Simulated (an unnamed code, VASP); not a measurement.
# Ga35SiN36 (Si_Ga) in two plane-wave programs, part 2 of 2

One calculation is typed for both programs; each brings its own data sets. How far apart do they land? Of the first pair: The structure shown is the start of the unnamed-code relaxation below; VASP solves that cell, so the two are compared at the walk's first step.

VASP 6.6.1 and the unnamed code.

So far: Starting point; the unnamed code: relaxation, r2SCAN.

### Step 3. VASP: single point, r2SCAN, start cell, pair 1

Level of this step: r2SCAN, spin-polarised from a ferromagnetic start; plane waves and PAW (Ga_d, N, Si) (VASP).

The same cell, functional and mesh now go to VASP, with its own data sets.

Lines of VASP's logs that name or quote its potential files are left out.

The input, INCAR:

```
SYSTEM = Ga35SiN36
PREC = Accurate
ENCUT = 580
EDIFF = 1E-06
NELM = 200
ISMEAR = 0
SIGMA = 0.01
LREAL = Auto
ALGO = Normal
METAGGA = R2SCAN
LASPH = .TRUE.
NBANDS = 370
ISPIN = 2
MAGMOM = 0 0 0 0 0 0 0 0 0 0 0 0 0 0 0 0 0 0 0 0 0 0 0 0 0 0 0 0 0 0 0 0 0 0 0 0.01 0.01 0.01 0.01 0.02 0.01 0.01 0.01 0.01 0.01 0.01 0.01 0.02 0.02 0.01 0.01 0.02 0.01 0.01 0.01 0.02 0.02 0.01 0.01 0.02 0.01 0.01 0.01 0.02 0.01 0.01 0.01 0.02 0.01 0.01 0.01 0
LORBIT = 11
LWAVE = .FALSE.
LCHARG = .FALSE.
ISIF = 2
ISYM = 0
NUPDOWN = 1
GGA_COMPAT = .FALSE.
LMIXTAU = .TRUE.
```

The input, POSCAR:

```
Ga35SiN36
1.0
    9.5498176343      0.0000000000      0.0000000000
   -4.7749088171      8.2703846728      0.0000000000
    0.0000000000      0.0000000000     10.3676632292
Ga N Si
35 36 1
Direct
    0.2262340591      0.1131751469      0.2531606151
    0.1085090051      0.2235102807      0.5031947783
    0.2208244452      0.1054516851      0.7484868893
    0.1091535203      0.2259605900      0.9981603155
    0.2262297859      0.4478940396      0.2461968472
    0.1160343297      0.5599647638      0.5017016742
    0.2280999736      0.4461603838      0.7496243684
    0.1053169727      0.5541523377      0.9995120184
    0.2236732906      0.7737226566      0.2479632047
    0.1106954540      0.8919348122      0.5033167923
    0.2275232014      0.7791179316      0.7515330917
    0.1119116010      0.8927570231      0.0031093574
    0.5560539150      0.1116009758      0.2447519700
    0.4442244031      0.2236030213      0.5041728193
    0.5512842985      0.1118058031      0.7517558998
    0.4446791914      0.2186909160      0.0030068271
    0.5575355140      0.4500321505      0.2512347230
    0.5599646375      0.4447722985      0.7467425232
    0.4451052013      0.5539024098      0.9951211543
    0.5602957139      0.7833960881      0.2494615173
    0.4395296388      0.8894626176      0.4992501093
    0.5547045334      0.7750615302      0.7452699638
    0.4401737737      0.8902752763      0.9984903802
    0.8912203707      0.1147008316      0.2457041615
    0.7804547812      0.2214111039      0.4957090027
    0.8867644576      0.1109114069      0.7451084038
    0.7729365205      0.2190217350      0.0023509416
    0.8879744610      0.4488647320      0.2511473359
    0.7727050237      0.5551389907      0.4978006023
    0.8839695588      0.4446275652      0.7509434699
    0.7803661765      0.5597865375      0.0029703676
    0.8906941141      0.7769971113      0.2452194814
    0.7764150033      0.8843858284      0.4964410867
    0.8921614282      0.7836392449      0.7506917256
    0.7825420056      0.8882137036      0.9986127801
    0.2217890223      0.1136155133      0.4338411560
    0.1099212696      0.2255523865      0.1909942440
    0.2195536448      0.1062060635      0.9407591455
    0.1109864066      0.2229447690      0.6831796947
    0.2166897133      0.4437704104      0.4382059775
    0.1150916918      0.5541566906      0.1897988926
    0.2273443811      0.4477927142      0.9404039063
    0.1170196947      0.5588049629      0.6889312319
    0.2245168853      0.7800210335      0.4336007932
    0.1151495045      0.8947718024      0.1874840026
    0.2216202910      0.7764109233      0.9332496423
    0.1055621924      0.8840473919      0.6881467735
    0.5539282127      0.1089684502      0.4334664331
    0.4447149051      0.2227467129      0.1927513419
    0.5580277666      0.1078015153      0.9393022116
    0.4473666857      0.2193342960      0.6892799122
    0.5603772041      0.4437092282      0.4382053988
    0.4399876913      0.5502941133      0.1896242149
    0.5509168551      0.4391609512      0.9364938642
    0.4404552491      0.5502872212      0.6899564388
    0.5556870067      0.7763948418      0.4425800586
    0.4404969448      0.8889672356      0.1848213004
    0.5543450588      0.7720587678      0.9375747249
    0.4423190446      0.8869721652      0.6835010786
    0.8860028524      0.1139382311      0.4363697875
    0.7754012201      0.2257191260      0.1889666897
    0.8892880582      0.1061873220      0.9388880392
    0.7834722334      0.2267136384      0.6873725393
    0.8926809181      0.4429422747      0.4358707358
    0.7829252620      0.5602958246      0.1863930142
    0.8875474872      0.4403890682      0.9344264745
    0.7735816415      0.5497507286      0.6885760891
    0.8936038495      0.7776449651      0.4359846477
    0.7783594070      0.8937285619      0.1902892635
    0.8879971008      0.7814428537      0.9350462863
    0.7732131095      0.8888706258      0.6855699151
    0.4451702514      0.5586556349      0.4954829151
```

The input, KPOINTS:

```
Points of the shifted mesh
1
Reciprocal
 0.2500000000  0.2500000000  0.2500000000 1
```

Potentials, in the order of the species: Ga_d, N and Si (PBE family, release 64).

On the command line:

```
$ export OMP_NUM_THREADS=3
$ mpirun -np 1 vasp_std
```

Numbers of over 12 decimals in the logs are rounded to 6 here.

Output:

```text
[banner, memory and clock lines left out]
running    1 mpi-ranks, on    1 nodes
[...]
Offloading initialized ...    1 GPUs detected
[...]
|                                                                             |
|               ----> ADVICE to this user running VASP <----                  |
|                                                                             |
|     You enforced a specific xc type in the INCAR file but a different       |
|     [... a line on the potential file left out ...]
|     I HOPE YOU KNOW WHAT YOU ARE DOING!                                     |
|                                                                             |

 LDA part: xc-table for (None), standard interpolation
 POSCAR, INCAR and KPOINTS ok, starting setup
[...]
entering main loop
       N       E                     dE             d eps       ncg     rms          rms(c)
DAV:   1     0.131431044134E+05    0.13143E+05   -0.24166E+05  1480   0.351E+03
DAV:   2     0.266438893977E+04   -0.10479E+05   -0.10025E+05  1480   0.103E+03
DAV:   3    -0.415649389310E+03   -0.30800E+04   -0.28944E+04  1736   0.358E+02
DAV:   4    -0.895427235352E+03   -0.47978E+03   -0.46476E+03  1608   0.138E+02
[...]
DAV:  23    -0.783842923444E+03    0.15512E-05   -0.12853E-06   896   0.497E-03    0.110E-03
DAV:  24    -0.783842922208E+03    0.12364E-05   -0.42886E-07   864   0.365E-03    0.797E-04
DAV:  25    -0.783842922017E+03    0.19119E-06   -0.19240E-07   848   0.249E-03
   1 F= -.78384292E+03 E0= -.78384292E+03  d E =-.846317E-40  mag=     1.0000
```

From OUTCAR (step 3):

```text
  FREE ENERGIE OF THE ION-ELECTRON SYSTEM (eV)
  ---------------------------------------------------
  free  energy   TOTEN  =      -783.8429220169 eV

  energy  without entropy=     -783.8429220169  energy(sigma->0) =     -783.84292202

 magnetization (x)
# of ion       s       p       d       tot
------------------------------------------
    1        0.002  -0.000   0.000   0.002
    2        0.002  -0.000  -0.000   0.002
    3        0.003   0.000  -0.000   0.003
    4        0.002   0.000  -0.000   0.003
    5        0.003  -0.000   0.000   0.003
    6        0.004   0.000   0.000   0.004
    7        0.004   0.001   0.000   0.006
    8        0.004   0.001   0.000   0.004
    9        0.002  -0.000   0.000   0.002
   10        0.004   0.001   0.000   0.005
   11        0.002   0.000  -0.000   0.003
   12        0.002   0.000  -0.000   0.002
   13        0.002  -0.000  -0.000   0.001
[...]
--------------------------------------------------
tot          0.397   0.311  -0.004   0.704

[... 1 further part left out ...]
```

The run ends at a pressure of 1.85 GPa, with forces up to 3.4 eV/Å.

### Step 4. Comparison

Known differences besides the potentials themselves: VASP starts from the moments at which the unnamed code ended; VASP keeps PBE cores, the unnamed code makes them for the functional; fixed occupations in the unnamed code, narrow Gaussian smearing in VASP; the cutoff is 500 eV in the unnamed code and 580 eV in VASP (PREC = Accurate, projectors in real space). Total energies have different zeros and are not compared.

Forces on 7 of the 72 atoms, those with the largest forces and the largest differences (eV/Å; atoms numbered as in POSCAR):

| atom | unnamed code x, y, z | VASP x, y, z |
| --- | --- | --- |
| Ga7 | -1.575, -0.774, 0.591 | -1.605, -0.800, 0.611 |
| Ga15 | 1.816, -0.466, -0.305 | 1.847, -0.476, -0.301 |
| Ga29 | 2.179, 0.443, 0.638 | 2.235, 0.461, 0.643 |
| N40 | 2.996, 1.450, 0.411 | 3.056, 1.473, 0.412 |
| N52 | -3.032, 0.926, 0.451 | -3.102, 0.941, 0.468 |
| N55 | 1.015, 0.649, -3.009 | 1.038, 0.656, -3.082 |
| N56 | -0.549, -2.461, -0.163 | -0.567, -2.521, -0.155 |

The forces differ by 17 meV/Å r.m.s., which is 2.2 % of the r.m.s. force of 0.798 eV/Å (both taken over all components). Moments aren't recorded for both runs of this pair, so they may hold unlike magnetic states.

### Step 5. The unnamed code: relaxation, r2SCAN

This run makes the geometry at which the two programs are then compared.

The structure compared here is the end of the unnamed-code relaxation.

This is the run of step 2 again, met here at its other cell.

### Step 6. VASP: single point, r2SCAN, relaxed atoms in a fixed cell, pair 2

The same cell, functional and mesh now go to VASP, with its own data sets.

INCAR is that of step 3.

The input, POSCAR:

```
Ga35SiN36
1.0
    9.5498176305      0.0000000029      0.0000000000
   -4.7749088178      8.2703846681      0.0000000000
    0.0000000000      0.0000000000     10.3676632300
Ga N Si
35 36 1
Direct
    0.2223601850      0.1111097322      0.2488527551
    0.1122402523      0.2218208323      0.4998898441
    0.2221694719      0.1107918483      0.7501090826
    0.1115165222      0.2230708249      0.9991303895
    0.2247081685      0.4457409745      0.2487830787
    0.1124238011      0.5577782996      0.5000004046
    0.2214861871      0.4440333889      0.7469349196
    0.1115560334      0.5556405434      0.9991676142
    0.2224030905      0.7780265863      0.2488240569
    0.1110656858      0.8891649543      0.4996534736
    0.2222033734      0.7780613292      0.7502033100
    0.1111307119      0.8891898031      0.9994968304
    0.5562402927      0.1115191761      0.2488392873
    0.4426960806      0.2218527116      0.4999463026
    0.5558728138      0.1112606253      0.7498736933
    0.4445914660      0.2230535482      0.9991216210
    0.5546872034      0.4456177897      0.2488120922
    0.5562528218      0.4440354573      0.7470763085
    0.4444476979      0.5557981650      0.9975946526
    0.5546083521      0.7757141130      0.2487771677
    0.4426862542      0.8879189277      0.4999945620
    0.5562433333      0.7787800494      0.7469391920
    0.4446381066      0.8887582731      0.9991213809
    0.8889413081      0.1115938004      0.2488032483
    0.7777778265      0.2225146182      0.5003730705
    0.8889374981      0.1112397802      0.7498096866
    0.7777677754      0.2225349209      0.9992430581
    0.8889007482      0.4440759760      0.2488728361
    0.7784752332      0.5576727399      0.5000036252
    0.8890027187      0.4444158331      0.7499133792
    0.7772339435      0.5556850452      0.9992063450
    0.8892558219      0.7780497675      0.2488241695
    0.7784276289      0.8880944223      0.4999230859
    0.8893985642      0.7780530123      0.7502236654
    0.7771966429      0.8888070842      0.9991480453
    0.2222000238      0.1112557382      0.4373678391
    0.1119496312      0.2237768371      0.1887505592
    0.2223421711      0.1114885585      0.9382055022
    0.1112355399      0.2221369025      0.6872387023
    0.2409275413      0.4542088175      0.4424220932
    0.1119316127      0.5551121604      0.1887944004
    0.2233787714      0.4451739244      0.9349178437
    0.1113267237      0.5559946344      0.6874197841
    0.2223438286      0.7781324027      0.4373203940
    0.1112946579      0.8891214255      0.1878164103
    0.2223689944      0.7779062173      0.9383187573
    0.1111922262      0.8890094696      0.6878746907
    0.5556629510      0.1112802631      0.4378158326
    0.4452400410      0.2236860167      0.1887180423
    0.5553384577      0.1111830440      0.9381160968
    0.4443078661      0.2222087875      0.6873859316
    0.5467143082      0.4536932625      0.4425753752
    0.4446642506      0.5557777661      0.1855925435
    0.5551516428      0.4452028486      0.9350707144
    0.4446425906      0.5557572177      0.6716626467
    0.5461290354      0.7593870171      0.4424591997
    0.4452805578      0.8885253999      0.1887016169
    0.5551231900      0.7769071120      0.9349487107
    0.4443238994      0.8889164186      0.6874190510
    0.8890840961      0.1114232844      0.4377677580
    0.7779467076      0.2224498205      0.1875703483
    0.8890869346      0.1112267590      0.9380707840
    0.7779202749      0.2224272165      0.6883320167
    0.8891499170      0.4447486507      0.4378380630
    0.7767285562      0.5551507593      0.1888163568
    0.8891756038      0.4450378138      0.9381780276
    0.7780898372      0.5560100734      0.6874441757
    0.8890429693      0.7781688041      0.4372986279
    0.7766780473      0.8885577481      0.1887441732
    0.8888105331      0.7779683711      0.9383666149
    0.7781020769      0.8889697137      0.6872695388
    0.4446413730      0.5557167550      0.4992106234
```

KPOINTS is that of step 3.

Output:

```text
[banner, memory and clock lines left out]
running    1 mpi-ranks, on    1 nodes
[...]
Offloading initialized ...    1 GPUs detected
[...]
[... a notice as in an earlier step ...]

 LDA part: xc-table for (None), standard interpolation
 POSCAR, INCAR and KPOINTS ok, starting setup
[...]
entering main loop
       N       E                     dE             d eps       ncg     rms          rms(c)
DAV:   1     0.131381887243E+05    0.13138E+05   -0.24159E+05  1480   0.351E+03
DAV:   2     0.265243246112E+04   -0.10486E+05   -0.10034E+05  1480   0.103E+03
DAV:   3    -0.421966782166E+03   -0.30744E+04   -0.28910E+04  1728   0.357E+02
DAV:   4    -0.898980468662E+03   -0.47701E+03   -0.46561E+03  1568   0.137E+02
[...]
DAV:  19    -0.786982294632E+03   -0.14833E-04   -0.13668E-05  1992   0.337E-02    0.533E-03
DAV:  20    -0.786982303670E+03   -0.90377E-05   -0.16768E-06  1016   0.101E-02    0.221E-03
DAV:  21    -0.786982303043E+03    0.62710E-06   -0.19646E-06   952   0.917E-03
   1 F= -.78698230E+03 E0= -.78698230E+03  d E =-.954614E-14  mag=     1.0000
```

From OUTCAR (step 6):

```text
  FREE ENERGIE OF THE ION-ELECTRON SYSTEM (eV)
  ---------------------------------------------------
  free  energy   TOTEN  =      -786.9823030431 eV

  energy  without entropy=     -786.9823030431  energy(sigma->0) =     -786.98230304

 magnetization (x)
# of ion       s       p       d       tot
------------------------------------------
    1        0.004   0.000  -0.000   0.004
    2        0.005   0.000  -0.000   0.005
    3        0.004   0.000  -0.000   0.004
    4        0.005   0.000  -0.000   0.005
    5        0.004   0.000  -0.000   0.004
    6        0.006   0.000  -0.000   0.006
    7        0.006   0.000  -0.000   0.006
    8        0.004   0.001  -0.000   0.005
    9        0.004   0.000  -0.000   0.004
   10        0.004   0.000  -0.000   0.004
   11        0.004   0.000  -0.000   0.004
   12        0.004   0.000  -0.000   0.004
   13        0.004   0.000  -0.000   0.004
[...]
--------------------------------------------------
tot          0.421   0.284  -0.010   0.695

[... 1 part as in an earlier step ...]
```

The run ends at a pressure of 0.90 GPa, with forces up to 0.053 eV/Å.

### Step 7. Differences

The two programs side by side:

| quantity | unnamed code | VASP | difference |
| --- | --- | --- | --- |
| total moment, fixed by the input (μB) | 1.00 | 1.00 | 0.00 |

The largest component of a force difference here is 50 meV/Å.

### Step 8. Results

```json
{"r.m.s. force difference (single point, r2SCAN, start cell, pair 1)": "2.2 % of the r.m.s. force", "difference in total moment, fixed by the input (single point, r2SCAN, relaxed atoms in a fixed cell, pair 2)": "0 μB", "r.m.s. force difference (single point, r2SCAN, relaxed atoms in a fixed cell, pair 2)": "8.8 meV/Å"}
```

In words: The r.m.s. force difference is 8.8 meV/Å (single point, r2SCAN, relaxed atoms in a fixed cell, pair 2), within the 12 meV/Å picked in this series as the mark of a large difference. How closely two codes agree says nothing of how well the functional describes the real material.

[Lines on the potential files, build, host, timing and source positions are cut from VASP's logs without a mark.]

[Logs are printed without paths, hosts, clocks, repeated set-up lines and the standing remarks that a program may print on its own settings, such as how far it seeks lower states.]

[Hosts, paths, dates, database ids (printed as entryN), source tags and the programs' standing remarks are cut or masked in the printed files.]

[VASP runs that did not converge can be left out without a line of their own.]
